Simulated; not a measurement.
**Ga on a Ti site in SrTiO3**

Computed with a plane-wave PAW code (scalar-relativistic, PAW set soft_2): PBEsol, collinear spin, 420 eV cutoff, k-mesh 3×3×3.

The relaxed host crystal (Kohn–Sham gap 1.85 eV):

```
CELL_PARAMETERS angstrom
3.89114 0.00000 0.00000
0.00000 3.89114 0.00000
0.00000 0.00000 3.89114
ATOMIC_POSITIONS crystal
Sr 0.00000 0.00000 0.00000
Ti 0.50000 0.50000 0.50000
O 0.50000 0.00000 0.50000
O 0.50000 0.50000 0.00000
O 0.00000 0.50000 0.50000
```

Supercell of 35 atoms, rows of the matrix [[-1,1,-1],[2,1,0],[0,-2,-1]] times the cell vectors; Ga on a Ti site at (0.500, 0.500, 0.500) in fractions of the cell above. Atoms are relaxed at the host's cell. The cell loses 1 of its 7 Ti, so this is a heavily doped crystal.

Distances from the Ga atom (Å), by shell of the perfect crystal:

| shell | perfect crystal | relaxed, charge 0 |
| --- | --- | --- |
| 6 O | 1.95 | 1.96 |

```json
{"charge": "0", "moment of the cell (μB)": "0.00", "moment on Ga (μB)": "0.00", "gap of the cell on the mesh (eV)": "0.00", "carriers": "in a band of the host or near its edge"}
```

On this mesh the host's own supercell has a gap of 1.91 eV.

Q: What do these numbers say about the valence and the carriers?

A: At charge 0 a carrier lies in a band of the host or at its edge (levels aligned by the semicore states), so it isn't shown to be bound to the defect (semilocal functionals spread carriers too far and can miss a bound one), and no level is taken from that state.

No formation energy is given, since the neutral cell holds a carrier in a band.

Caveats: a moment set at the start was lost; the odd electron ends without a moment, so a state with one unpaired electron may lie lower; semilocal functionals make gaps too small, which shifts levels too; small supercell, so energies and levels can be off by tenths of an eV; the atoms kept the symmetry of the start, so a distorted state could lie lower.

Gallium fits the titanium site with almost no strain: the surrounding oxygen shell moves only from 1.95 to 1.96 Å. This is what the similar octahedral radii of Ga³⁺ and Ti⁴⁺ would suggest, with the weaker attraction of the lower-charged cation offsetting little of that match.

Gallium has one valence electron fewer than titanium, and its filled 3d shell lies too deep to supply another easily. The substitution therefore probably leaves a hole in the O 2p valence states, making gallium an acceptor. On this reading, the vanishing gap reflects a partly empty valence band, not a closing of the host's separation between O 2p and Ti 3d states. The short-range fit and the missing electron are thus separate matters: a good size match does not remove the charge mismatch.

Metallic p-type conduction in real crystals does not follow, because oxygen vacancies, absent from this cell, commonly compensate acceptors in this oxide.

Time and hardware: 5 of the runs behind this needed 1.3 s to 2 min of wall time each (median 5.2 s), on 8 threads of Arm Neoverse V1. Among them: PBEsol cell relaxation (5 atoms), 2.9 s; PBEsol single point (35 atoms), 5.2 s; PBEsol phonon run, 19 s; PBEsol relaxation (35 atoms), 2 min. Launch command: `dft run input.yaml --threads 8 --pin off --max-ram 16384MiB --backend cpu --events-out ev --progress --plain --runs-dir out`. Each time covers all that its run computed. The machines were shared with other jobs. The program was a development build.
